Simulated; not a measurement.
Run this with the program, Python API and show what comes out.

`plan_tbnic2.py`
```python
'''What the engine would do for TbNiC2, without solving.'''

import dft as az


def main() -> None:
    lattice = az.Lattice.of(
        (3.62166, 0.0, 0.0),
        (0.0, 2.24204, 2.99685),
        (0.0, -2.24204, 2.99685),
    )
    sites = [
        ('Tb', (0.0, 0.00025, 0.00025)),
        ('Ni', (0.5, 0.61053, 0.61053)),
        ('C', (0.5, 0.14811, 0.45312)),
        ('C', (0.5, 0.45312, 0.14811)),
    ]
    tbnic2 = az.Crystal(lattice=lattice)
    for symbol, position in sites:
        tbnic2 = tbnic2.atom(symbol, position)
    tbnic2 = tbnic2.moments(Tb=4.2, Ni=1.0)

    calc = tbnic2.calculation()
    calc = calc.functional('r2scan').kpoints(7)
    calc = calc.occupations(az.OccupationsMethod.FERMI_DIRAC, width=100 * az.meV)
    calc = calc.spin(az.SpinTreatment.COLLINEAR)
    calc = calc.scf(tolerance=1e-07)
    session = calc.session()
    print('features:', ', '.join(session.active_features))
    print('SCF threshold (eV):', session.dr2_threshold)
    planned = session.plan(dry_run=True)
    told = planned.describe()
    for name in ('ecut_ev', 'ecutrho_ev', 'n_bands', 'nominal_top_band', 'n_pw_range', 'fft_dense', 'fft_smooth', 'n_sym_ops', 'cell_volume_ang3'):
        print(f'{name:18s} {told[name]}')
    for notice in planned.prep()['deck_notices']:
        print('resolved:', notice['kind'])


if __name__ == '__main__':
    main()
```

Output of `python plan_tbnic2.py`:
```text
DeckWarning: basis.ecutwfc = 500 eV, auto-derived from the records' recommended cutoffs: set by Tb (their level for a meta-GGA)
DeckWarning: where an SCF of this run starts from atoms to list the orders of its open shells, Tb (site 0, from 0) starts with 5.55 μB on its 4f shell, in the place of the 4.20 μB that the deck gives it: an open f shell starts with all that it can hold by Hund's first rule. To start from spheres of the given moment, type scf.initial_density.shell_occupations: []
features: FinerXcGrid, AnyPaw, Paw, Mgga, R2scan, FractionalOccupations, CollinearSpin
SCF threshold (eV): 1e-07
ecut_ev            500.0
ecutrho_ev         2000.0
n_bands            31
nominal_top_band   23
n_pw_range         [1216, 1253]
fft_dense          [27, 30, 30]
fft_smooth         [27, 27, 27]
n_sym_ops          4
cell_volume_ang3   48.66828410690567
resolved: cutoff_auto_derived
resolved: cutoff_auto_derived
resolved: n_bands_auto_derived
resolved: mixing_algorithm_auto_resolved
resolved: given_moment_on_shells
resolved: check_enabled
```
(Warnings from the package without file and line.)

The structure comes from a database and needn't be a stable phase.

The run behind this (4 atoms in its input) needed 1.1 s on one thread of Arm Neoverse V1. The host was shared, so the time is rough. The program was a development build.
